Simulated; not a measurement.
# Hf: energy less free atoms and pressure against volume scale

All results are calculated. Periodic Kohn-Sham DFT of a crystal at fixed atoms, scaled to volume_scale times the given cell; pressure positive in compression, energy less spherical unpolarised free atoms, largest_vzz the field gradient of largest size among the nuclei.

The cell before it is scaled or strained (space group Fm-3m, No. 225):
```
cell vectors (Å)
   0.0000     2.2200     2.2200
   2.2200     0.0000     2.2200
   2.2200     2.2200     0.0000
atoms (fractions of the cell vectors)
Hf  0.00000  0.00000  0.00000
```

Settings of every row: method all-electron LAPW; functional PBE; relativity scalar; k mesh 13x13x13; filling fermi-dirac; smearing width 0.03 eV; basis error target 1 meV/atom; nucleus gaussian.

Atom start moment: 0 on all atoms.

Limits: no spin-orbit coupling on heavy atoms.

| row | volume scale | V (Å³/atom) | energy less free atoms (eV/atom) | pressure (GPa) |
| --- | --- | --- | --- | --- |
| 1 | 0.94 | 20.569 | -7.1907 | 11.201 |
| 2 | 0.96 | 21.007 | -7.2173 | 8.331 |
| 3 | 0.98 | 21.444 | -7.2364 | 5.699 |
| 4 | 0.99 | 21.663 | -7.2433 | 4.465 |
| 5 | 1 | 21.882 | ? | ? |
| 6 | 1.01 | 22.101 | -7.2523 | 2.148 |
| 7 | 1.02 | 22.32 | -7.2545 | 1.063 |
| 8 | 1.04 | 22.757 | -7.2546 | -0.967 |
| 9 | 1.06 | 23.195 | -7.2494 | -2.812 |

Question: what energy less free atoms and pressure should row 5 give?

Worked fit of energy less free atoms. Take u = (V_r/V)^(2/3) − 1 with V_r = 21.882 Å³ an atom, which is twice the finite (Eulerian) strain; such expansions in the strain, on which the Birch-Murnaghan equation of state is built, carry the rest volume and the bulk modulus. The shown rows have u = 0.04212, 0.02758, 0.01357, 0.00673, -0.00662, -0.01313, -0.0258, -0.0381. Least squares give energy less free atoms = −7.2486 + 0.6721 × u + 16.894 × u² − 5.1 × u³ eV/atom; a parabola predicts inner rows, each left out in turn, worse (root mean square 8.4e-05 against 2e-05 eV/atom). All shown rows lie on it to the printed digit. Its lowest point lies at u = -0.0197, or V = 22.55 Å³ an atom, and the curvature there gives the bulk modulus at fixed shape and fractions, B = (4/9)(1 + u)² E″(u)/V = 104 GPa. The withheld row has u = 0, so the fit gives −7.2486 + 0.6721 × (0) + 16.894 × (0)² − 5.1 × (0)³ = -7.2486 eV/atom.

The calculation gave -7.2486 eV/atom. The fit meets it to the printed digit.

Worked fit of pressure. Take u = (V_r/V)^(2/3) − 1 with V_r = 21.882 Å³ an atom, which is twice the finite (Eulerian) strain; such expansions in the strain, on which the Birch-Murnaghan equation of state is built, carry the rest volume and the bulk modulus. The shown rows have u = 0.04212, 0.02758, 0.01357, 0.00673, -0.00662, -0.01313, -0.0258, -0.0381. Least squares give pressure = 3.2804 + 173.374 × u + 349.95 × u² GPa; a straight line predicts inner rows, each left out in turn, worse (root mean square 0.18 against 0.0046 GPa). The rows lie off it by -0.003, 0.003, 0.001, 0.002, 0.000, -0.001, -0.007, 0.005 (root mean square 0.0035 GPa). The pressure vanishes at u = -0.0197, or V = 22.55 Å³ an atom, and there the bulk modulus at fixed shape and fractions is B = −V dP/dV = (2/3)(1 + u) dP/du = 104 GPa. The withheld row has u = 0, so the fit gives 3.2804 + 173.374 × (0) + 349.95 × (0)² = 3.280 GPa.

The calculation gave 3.282 GPa. The fit lies 0.002 GPa (0.014 % of the column's range) below it; its largest miss of a shown row is 0.007 GPa.

Timing: 9 timed runs behind this took 11 to 14 s of wall time each (median 12 s), on one thread of Arm Neoverse V1 (where recorded). Some hosts were shared, so the times are rough. The program was a development build.
